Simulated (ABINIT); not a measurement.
# Ag (Fm-3m) in ABINIT: notebook

One crystal, Ag, is run at these levels: OLYP, LDA, WC, RPBE, revPBE; tasks: band structure, equation of state.

Everything below comes from runs of ABINIT 10.8.3 (patched build). Logs are shortened: lines on timing, memory, paths and dates and some standing lists are left out, and cuts for length are marked. The log counts tension as positive stress, the text compression.

### 1 The structure

It takes space group Fm-3m (No. 225, cubic). The conventional cell has a = 4.085 Å, b = 4.085 Å, c = 4.085 Å, α = 90.00°, β = 90.00°, γ = 90.00°. Ag (site symmetry m-3m) has 12 Ag at 2.89 Å as nearest neighbours.

### 2 Band structure, OLYP

run.abi reads:

```
# Datasets: ground state, then fixed potential
ndtset 2

# Pseudopotentials
pp_dirpath "./"
pseudos "Ag.upf"

# Structure
acell 3*1.0 Angstrom
rprim
     0.0000000000     2.0427500000     2.0427500000
     2.0427500000     0.0000000000     2.0427500000
     2.0427500000     2.0427500000     0.0000000000
ntypat 1
znucl 47
natom 1
typat 1
xred
     0.0000000000     0.0000000000     0.0000000000

# Plane-wave basis
ecut 1115.666836 eV

# Exchange and correlation
ixc -110131

# Bands and occupations
occopt 3
tsmear 0.00183747

# SCF cycle
nstep 100

# Output
iomode 3
prtwf 0
prteig 0
prtebands 0
prtden1 1

# Dataset 1
kptopt1 1
ngkpt1 11 11 11
nshiftk1 1
shiftk1 0.0 0.0 0.0
nband1 14
tolvrs1 1.0e-10

# Dataset 2: bands along G-X-W-K-G-L-U-W-L-K
iscf2 -2
getden2 1
nband2 18
nbdbuf2 2
tolwfr2 1.0e-12
kptopt2 -9
ndivsm2 6
prteig2 1
prtvol2 -3
kptbounds2
     0.0000000000     0.0000000000     0.0000000000
     0.5000000000     0.0000000000     0.5000000000
     0.5000000000     0.2500000000     0.7500000000
     0.3750000000     0.3750000000     0.7500000000
     0.0000000000     0.0000000000     0.0000000000
     0.5000000000     0.5000000000     0.5000000000
     0.6250000000     0.2500000000     0.6250000000
     0.5000000000     0.2500000000     0.7500000000
     0.5000000000     0.5000000000     0.5000000000
     0.3750000000     0.3750000000     0.7500000000
```

Potentials or basis: PseudoDojo NC SR PBE v0.4.1 standard.

Started as:

```
$ abinit run.abi > log 2>&1
```

run.abo:

```text
.Version 10.8.3 of ABINIT
 DATASET    1 : space group Fm -3 m (#225); Bravais cF (face-center cubic)
================================================================================
 Values of the parameters that define the memory need for DATASET  1.
     intxc =       0    ionmov =       0      iscf =       7    lmnmax =       6
     lnmax =       6     mgfft =      32  mpssoang =       3    mqgrid =    3001
     natom =       1  nloc_mem =       1    nspden =       1   nspinor =       1
    nsppol =       1      nsym =      48    n1xccc =    2501    ntypat =       1
    occopt =       3   xclevel =       2
       mpw =        1458          nfft =       32768          nkpt =          56
================================================================================
================================================================================

 DATASET    2 : space group Fm -3 m (#225); Bravais cF (face-center cubic)
================================================================================
 Values of the parameters that define the memory need for DATASET  2.
     intxc =       0    ionmov =       0      iscf =      -2    lmnmax =       6
     lnmax =       6     mgfft =      32  mpssoang =       3    mqgrid =    3001
     natom =       1  nloc_mem =       1    nspden =       1   nspinor =       1
    nsppol =       1      nsym =      48    n1xccc =    2501    ntypat =       1
    occopt =       3   xclevel =       2
       mpw =        1458          nfft =       32768          nkpt =         103
================================================================================
================================================================================

--------------------------------------------------------------------------------
------------- Echo of variables that govern the present computation ------------
--------------------------------------------------------------------------------
 -outvars: echo values of preprocessed input variables --------
            acell      1.8897261259E+00  1.8897261259E+00  1.8897261259E+00 Bohr
              amu      1.07868200E+02
             ecut      4.10000000E+01 Hartree
           getden1          0
           getden2          1
             iscf1          7
             iscf2         -2
              ixc     -110131
           jdtset        1    2
           kptopt1          1
           kptopt2         -9
         kptrlatt       11    0    0      0   11    0      0    0   11
          kptrlen1     6.00512109E+01
          kptrlen2     3.00000000E+01
            natom           1
            nband1         14
            nband2         18
           nbdbuf1          0
           nbdbuf2          2
           ndtset           2
           ndivsm1          0
           ndivsm2          6
            ngfft          32      32      32
             nkpt1         56
             nkpt2        103
            nstep         100
             nsym          48
           ntypat           1
           occopt           3
        prtebands           0
           prteig1          0
           prteig2          1
           prtvol1          0
           prtvol2         -3
            prtwf           0
            rprim      0.0000000000E+00  2.0427500000E+00  2.0427500000E+00
                       2.0427500000E+00  0.0000000000E+00  2.0427500000E+00
                       2.0427500000E+00  2.0427500000E+00  0.0000000000E+00
           shiftk1     0.00000000E+00  0.00000000E+00  0.00000000E+00
           shiftk2     5.00000000E-01  5.00000000E-01  5.00000000E-01
          spgroup         225
           tolvrs1     1.00000000E-10
           tolvrs2     0.00000000E+00
           tolwfr1     0.00000000E+00
           tolwfr2     1.00000000E-12
           tsmear      1.83747000E-03 Hartree
            typat      1
            znucl       47.00000

================================================================================
[... 8 lines left out ...]
--- !DatasetInfo
iteration_state: {dtset: 1, }
dimensions: {natom: 1, nkpt: 56, mband: 14, nsppol: 1, nspinor: 1, nspden: 1, mpw: 1458, }
cutoff_energies: {ecut:  41.0, pawecutdg:  -1.0, }
[... 151 lines left out ...]
 R(2)=  3.8602380  0.0000000  3.8602380  G(2)=  0.1295257 -0.1295257  0.1295257
 R(3)=  3.8602380  3.8602380  0.0000000  G(3)=  0.1295257  0.1295257 -0.1295257
 Unit cell volume ucvol=  1.1504619E+02 bohr^3
 Angles (23,13,12)=  6.00000000E+01  6.00000000E+01  6.00000000E+01 degrees

 getcut: wavevector=  0.0000  0.0000  0.0000  ngfft=  32  32  32
         ecut(hartree)=     41.000   => boxcut(ratio)=   2.03359
--------------------------------------------------------------------------------

================================================================================
 Non-SCF case, kpt    1 (  0.00000  0.00000  0.00000), residuals and eigenvalues=
  2.42E-13  6.72E-13  1.82E-13  4.68E-13  2.26E-13  4.30E-13  3.06E-13  2.27E-13
  1.62E-13  9.46E-13  9.74E-14  7.13E-13  3.44E-13  3.46E-13  7.64E-13  7.52E-13
  4.10E-12  2.13E-10
 -2.9849E+00 -1.6391E+00 -1.6391E+00 -1.6391E+00  1.2389E-01  2.2498E-01
  2.2498E-01  2.2498E-01  2.6214E-01  2.6214E-01  1.0026E+00  1.1355E+00
  1.1355E+00  1.1355E+00  1.3025E+00  1.3376E+00  1.3376E+00  1.3376E+00
 Non-SCF case, kpt    2 (  0.02941  0.00000  0.02941), residuals and eigenvalues=
  2.04E-13  2.31E-13  1.57E-13  2.30E-13  6.66E-14  3.63E-13  3.54E-13  1.95E-13
  2.79E-13  1.57E-13  3.02E-14  3.35E-13  1.96E-13  1.86E-13  3.18E-13  3.03E-13
  2.76E-12  4.13E-12
 -2.9849E+00 -1.6391E+00 -1.6391E+00 -1.6391E+00  1.2523E-01  2.2446E-01
  2.2546E-01  2.2546E-01  2.6163E-01  2.6237E-01  1.0029E+00  1.1289E+00
  1.1319E+00  1.1319E+00  1.3120E+00  1.3357E+00  1.3357E+00  1.3399E+00
[... 693 lines left out ...]
 Non-SCF case, kpt  102 (  0.38750  0.38750  0.72500), residuals and eigenvalues=
  1.62E-13  2.44E-13  2.72E-13  2.66E-13  8.25E-13  6.37E-13  3.23E-13  1.06E-13
  2.10E-13  6.68E-13  5.42E-13  5.17E-13  1.90E-13  3.64E-13  5.16E-13  8.58E-13
  7.24E-13  7.50E-05
 -2.9841E+00 -1.6436E+00 -1.6426E+00 -1.6408E+00  1.8459E-01  2.0232E-01
  2.4570E-01  2.6625E-01  2.8672E-01  5.6762E-01  5.8096E-01  6.8595E-01
  8.9687E-01  1.0225E+00  1.3288E+00  1.4103E+00  1.4367E+00  1.6301E+00
 Non-SCF case, kpt  103 (  0.37500  0.37500  0.75000), residuals and eigenvalues=
  2.09E-13  2.37E-13  8.73E-14  1.78E-13  2.30E-13  3.59E-13  1.82E-13  4.63E-13
  5.62E-13  7.20E-14  3.34E-13  2.69E-13  8.02E-13  9.90E-14  2.21E-13  4.54E-13
  5.59E-13  1.42E-06
 -2.9841E+00 -1.6437E+00 -1.6426E+00 -1.6409E+00  1.8192E-01  1.9747E-01
  2.5158E-01  2.7021E-01  2.8812E-01  5.6534E-01  6.0202E-01  6.6935E-01
  8.8094E-01  1.0239E+00  1.2931E+00  1.4224E+00  1.4626E+00  1.6385E+00

--- !ResultsGS
iteration_state: {dtset: 2, }
comment   : Summary of ground state results
lattice_vectors:
- [  0.0000000,   3.8602380,   3.8602380, ]
- [  3.8602380,   0.0000000,   3.8602380, ]
- [  3.8602380,   3.8602380,   0.0000000, ]
lattice_lengths: [   5.45920,    5.45920,    5.45920, ]
lattice_angles: [ 60.000,  60.000,  60.000, ] # degrees, (23, 13, 12)
lattice_volume:   1.1504619E+02
convergence: {deltae:  0.000E+00, res2:  0.000E+00, residm:  9.980E-13, diffor:  0.000E+00, }
etotal    :  -1.55375860E+02
entropy   :   0.00000000E+00
fermie    :   4.16451324E-01
cartesian_stress_tensor: null
pressure_GPa: null
xred      :
- [  0.0000E+00,   0.0000E+00,   0.0000E+00, Ag]
cartesian_forces: null
force_length_stats: {min: null, max: null, mean: null, }
...

 Integrated electronic density in atomic spheres:
 ------------------------------------------------
 Atom  Sphere_radius  Integrated_density
    1        2.00000         16.39836368
================================================================================

 ----iterations are completed or convergence reached----

 Mean square residual over all n,k,spin=   37.658E-14; max=  99.805E-14
 reduced coordinates (array xred) for    1 atoms
       0.000000000000      0.000000000000      0.000000000000

 cartesian coordinates (angstrom) at end:
    1      0.00000000000000     0.00000000000000     0.00000000000000
 length scales=  1.889726125908  1.889726125908  1.889726125908 bohr
              =  1.000000000000  1.000000000000  1.000000000000 angstroms
 Eigenvalues (hartree) for nkpt= 103  k points:
 kpt#   1, nband= 18, wtk=  1.00000, kpt=  0.0000  0.0000  0.0000 (reduced coord)
  -2.98489   -1.63907   -1.63907   -1.63907    0.12389    0.22498    0.22498    0.22498
   0.26214    0.26214    1.00260    1.13548    1.13548    1.13548    1.30246    1.33759
   1.33759    1.33759
 kpt#   2, nband= 18, wtk=  1.00000, kpt=  0.0294  0.0000  0.0294 (reduced coord)
  -2.98488   -1.63912   -1.63909   -1.63909    0.12523    0.22446    0.22546    0.22546
   0.26163    0.26237    1.00293    1.12891    1.13188    1.13188    1.31196    1.33570
   1.33570    1.33990
 kpt#   3, nband= 18, wtk=  1.00000, kpt=  0.0588  0.0000  0.0588 (reduced coord)
  -2.98486   -1.63927   -1.63915   -1.63915    0.12921    0.22293    0.22689    0.22689
   0.26012    0.26302    1.00391    1.11283    1.12113    1.12113    1.33235    1.33235
   1.33552    1.34681
 kpt#   4, nband= 18, wtk=  1.00000, kpt=  0.0882  0.0000  0.0882 (reduced coord)
  -2.98482   -1.63950   -1.63924   -1.63924    0.13571    0.22046    0.22925    0.22925
   0.25779    0.26410    1.00545    1.09301    1.10364    1.10364    1.33157    1.33157
   1.35276    1.35831
 kpt#   5, nband= 18, wtk=  1.00000, kpt=  0.1176  0.0000  0.1176 (reduced coord)
[... 381 lines left out ...]
   0.28674    0.52148    0.56095    0.76556    0.93710    1.01805    1.36946    1.37613
   1.41601    1.62974
 kpt# 101, nband= 18, wtk=  1.00000, kpt=  0.4000  0.4000  0.7000 (reduced coord)
  -2.98410   -1.64368   -1.64244   -1.64068    0.18735    0.20712    0.24060    0.26062
   0.28639    0.54686    0.56983    0.72184    0.91580    1.02055    1.36303    1.39490
   1.41159    1.62859
 kpt# 102, nband= 18, wtk=  1.00000, kpt=  0.3875  0.3875  0.7250 (reduced coord)
  -2.98408   -1.64360   -1.64263   -1.64080    0.18459    0.20232    0.24570    0.26625
   0.28672    0.56762    0.58096    0.68595    0.89687    1.02249    1.32883    1.41026
   1.43673    1.63009
 kpt# 103, nband= 18, wtk=  1.00000, kpt=  0.3750  0.3750  0.7500 (reduced coord)
  -2.98407   -1.64372   -1.64255   -1.64089    0.18192    0.19747    0.25158    0.27021
   0.28812    0.56534    0.60202    0.66935    0.88094    1.02395    1.29306    1.42242
   1.46260    1.63850

== END DATASET(S) ==============================================================
================================================================================

 -outvars: echo values of variables after computation  --------
            acell      1.8897261259E+00  1.8897261259E+00  1.8897261259E+00 Bohr
           etotal1    -1.5537585957E+02
            fcart1    -0.0000000000E+00 -0.0000000000E+00 -0.0000000000E+00
            rprim      0.0000000000E+00  2.0427500000E+00  2.0427500000E+00
                       2.0427500000E+00  0.0000000000E+00  2.0427500000E+00
                       2.0427500000E+00  2.0427500000E+00  0.0000000000E+00
           strten1    -2.1044675871E-04 -2.1044675871E-04 -2.1044675871E-04
                       0.0000000000E+00  0.0000000000E+00  0.0000000000E+00
 Calculation completed.
```

Run time: 44 s. Hardware: 1 thread of Arm Neoverse V2, shared host; peak memory 0.11 GiB.

What came out:

```
Free energy                                           : -4227.9925 eV
Pressure                                              : 6.2 GPa
Band gap on the k mesh                                : none (metal or under the smearing width)
Valence electrons inside the program's atomic spheres : Ag 16.40 (radii [1.0584] Å)
```

Levels at the corners of the path, in eV from the Fermi level:
| point | band 6 | band 7 | band 8 | band 9 | band 10 | band 11 | band 12 | band 13 |
| --- | --- | --- | --- | --- | --- | --- | --- | --- |
| Γ | -5.21 | -5.21 | -5.21 | -4.20 | -4.20 | 15.95 | 19.57 | 19.57 |
| X | -6.68 | -3.45 | -3.22 | -3.22 | 1.41 | 6.47 | 10.56 | 10.56 |
| W | -5.46 | -5.46 | -4.18 | -3.22 | 5.73 | 5.73 | 6.85 | 7.88 |
| K | -5.96 | -4.49 | -3.98 | -3.49 | 4.05 | 5.05 | 6.88 | 12.64 |
| Γ | -5.21 | -5.21 | -5.21 | -4.20 | -4.20 | 15.95 | 19.57 | 19.57 |
| L | -5.23 | -5.23 | -3.42 | -3.42 | -0.61 | 3.33 | 15.14 | 17.84 |
| U | -5.96 | -4.49 | -3.98 | -3.49 | 4.05 | 5.05 | 6.88 | 12.64 |
| W | -5.46 | -5.46 | -4.18 | -3.22 | 5.73 | 5.73 | 6.85 | 7.88 |
| L | -5.23 | -5.23 | -3.42 | -3.42 | -0.61 | 3.33 | 15.14 | 17.84 |
| K | -5.96 | -4.49 | -3.98 | -3.49 | 4.05 | 5.05 | 6.88 | 12.64 |

Caveat: the potentials were made for another functional, which shifts forces and pressure.

### 3 Equation of state, LDA

run.abi reads:

```
ndtset 7
getwfk -1
scalecart1 3*0.9795861087
scalecart2 3*0.9864848297
scalecart3 3*0.9932883884
scalecart4 3*1.0000000000
scalecart5 3*1.0066227096
scalecart6 3*1.0131594038
scalecart7 3*1.0196128224

pp_dirpath "./"
pseudos "Ag.LDA_PW-JTH.xml"

acell 2.8888847545 2.8888847545 2.8888847545 Angstrom
rprim
     0.0000000000     0.7071067812     0.7071067812
     0.7071067812     0.0000000000     0.7071067812
     0.7071067812     0.7071067812     0.0000000000
ntypat 1
znucl 47
natom 1
typat 1
xred
     0.0000000000     0.0000000000     0.0000000000

ecut 17.0
pawecutdg 34.0

kptopt 1
ngkpt 11 11 11
nshiftk 1
shiftk 0.0 0.0 0.0

ixc 7

nband 10
occopt 3
tsmear 0.05 eV

nstep 100
tolvrs 1.0e-9

iomode 3
prtwf 1
prtden 0
prteig 0
prtebands 0
enunit 2
```

Potentials or basis: JTH PAW LDA v2.0.

Started as:

```
$ abinit run.abi > log 2>&1
```

It took 25 s on 1 thread of Arm Neoverse V2, shared host; peak memory 0.11 GiB.

The run converged. Its results:

```yaml
Equilibrium_volume: "15.99 Å³/atom (rough: see the caveat)"
Bulk_modulus: 141 GPa (rough)
```

Energy against volume, from the lowest point:
| volume (Å³/atom) | energy (meV/atom) |
| --- | --- |
| 16.025 | 0.00 |
| 16.366 | 3.68 |
| 16.707 | 12.80 |
| 17.048 | 26.60 |
| 17.389 | 44.42 |
| 17.730 | 65.66 |
| 18.071 | 89.81 |

Caveat: pressures at fixed basis lie under the slope of the energies; the minimum lies near or beyond the end of the volumes run.

### 4 Band structure, WC

run.abi reads:

```
ndtset 2

pp_dirpath "./"
pseudos "Ag.upf"

acell 3*1.0
rprim
     0.0000000000     3.8602380411     3.8602380411
     3.8602380411     0.0000000000     3.8602380411
     3.8602380411     3.8602380411     0.0000000000
ntypat 1
znucl 47
natom 1
typat 1
xcart
     0.0000000000     0.0000000000     0.0000000000

ecut 41.0

ixc 23

occopt 3
tsmear 0.05 eV

nstep 100

iomode 3
prtwf 0
prteig 0
prtebands 0
enunit 1
prtden1 1

kptopt1 1
ngkpt1 11 11 11
nshiftk1 1
shiftk1 0.0 0.0 0.0
nband1 14
tolvrs1 1.0e-10

iscf2 -2
getden2 1
nband2 18
nbdbuf2 2
tolwfr2 1.0e-12
kptopt2 -9
ndivsm2 6
prteig2 1
kptbounds2
     0.0000000000     0.0000000000     0.0000000000
     0.5000000000     0.0000000000     0.5000000000
     0.5000000000     0.2500000000     0.7500000000
     0.3750000000     0.3750000000     0.7500000000
     0.0000000000     0.0000000000     0.0000000000
     0.5000000000     0.5000000000     0.5000000000
     0.6250000000     0.2500000000     0.6250000000
     0.5000000000     0.2500000000     0.7500000000
     0.5000000000     0.5000000000     0.5000000000
     0.3750000000     0.3750000000     0.7500000000
```

Potentials or basis: PseudoDojo NC SR PBEsol v0.4.1 standard.

Started as:

```
$ abinit run.abi > log 2>&1
```

Wall time 45 s (1 thread of Arm Neoverse V2, shared host); peak memory 0.11 GiB.

It converged, with:

- Free energy: -4218.1875 eV
- Pressure: -2.5 GPa
- Band gap on the k mesh: none (metal or under the smearing width)
- Valence electrons inside the program's atomic spheres: Ag 16.33 (radii [1.0584] Å)

Levels at the corners of the path, in eV from the Fermi level:
```
point  band 7  band 8  band 9  band 10  band 11  band 12
    Γ   -4.98   -4.98   -3.93    -3.93    15.97    19.47
    X   -3.15   -2.91   -2.91     1.33     6.49    10.42
    W   -5.26   -3.92   -2.91     5.71     5.71     6.72
    K   -4.26   -3.70   -3.20     4.04     5.00     6.90
    Γ   -4.98   -4.98   -3.93    -3.93    15.97    19.47
    L   -5.00   -3.12   -3.12    -0.67     3.36    15.17
    U   -4.26   -3.70   -3.20     4.04     5.00     6.90
    W   -5.26   -3.92   -2.91     5.71     5.71     6.72
    L   -5.00   -3.12   -3.12    -0.67     3.36    15.17
    K   -4.26   -3.70   -3.20     4.04     5.00     6.90
```

Caveat: the potentials were made for another functional, which shifts forces and pressure.

[end of part 1 of 2]
